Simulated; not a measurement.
## Al$_{2}$O$_{3}$: moving O off its site

Al$_{2}$O$_{3}$, Pnnm, a = 4.629 Å, b = 9.609 Å, c = 2.995 Å. This isn't the usual stable structure of the compound. The program: r2SCAN, PAW, 500 eV, Γ-centred 6×4×8 mesh on 10 atoms, Gaussian smearing 0.05 eV; no spin polarisation.

```xyz
10
Lattice="4.6290 0.0000 0.0000 0.0000 9.6088 0.0000 0.0000 0.0000 2.9954" Properties=species:S:1:pos:R:3 pbc="T T T"
Al    1.9208    3.1786    1.4977
Al    2.7081    6.4302    1.4977
Al    4.2353    1.6258    0.0000
Al    0.3937    7.9830    0.0000
O     3.3914    2.1389    1.4977
O     0.0000    0.0000    0.0000
O     3.5520    6.9433    0.0000
O     1.0769    2.6655    0.0000
O     1.2376    7.4699    1.4977
O     2.3145    4.8044    1.4977
```

Atom 6 (O) moves by x along the unit vector (1.000, 0.000, 0.000), with its periodic images; all else is held. y is the free energy of the cell over the start, F the force along the path summed over the moved atoms. Symmetry makes y even in x.

```tsv
x (Å)	y (meV)	F (eV/Å)
-0.200	?	?
-0.120	43.0	0.71
-0.040	4.8	0.24
0.000	0.0	0.00
0.060	10.8	-0.36
0.080	19.1	-0.48
0.100	29.9	-0.60
0.140	58.4	-0.83
0.160	76.1	-0.94
0.180	96.2	-1.06
```

**Question.** Fit y = c2 x² + c4 x⁴ to the energies of the other rows, give the force constant, and predict energy and force of the missing row.

**Answer.** Least squares on the rows shown. y = 2997 x² − 868.9 x⁴. The force constant is 2 c2 = 5.99 eV/Å² (for all images moving together, not for a lone atom). The force −dy/dx at the missing row is 1.17 eV/Å (computed 1.17). At x = -0.200 the fit asked for gives 118.5 meV. The run gave 118.5 meV, the same to the digits shown.

Run times: 10 of the runs behind this (r2SCAN single point; inputs of 10 atoms) took 21 to 45 s of wall time each (median 33 s), on 2 threads of Arm Neoverse V2 or Intel Xeon Platinum 8259CL (Skylake/Cascade Lake). Launch command: `dft run input.yaml --threads 2 --pin off --max-ram 5120MiB --backend cpu --events-out ev --progress --plain --runs-dir out`. The hosts were shared, and the program was a development build.
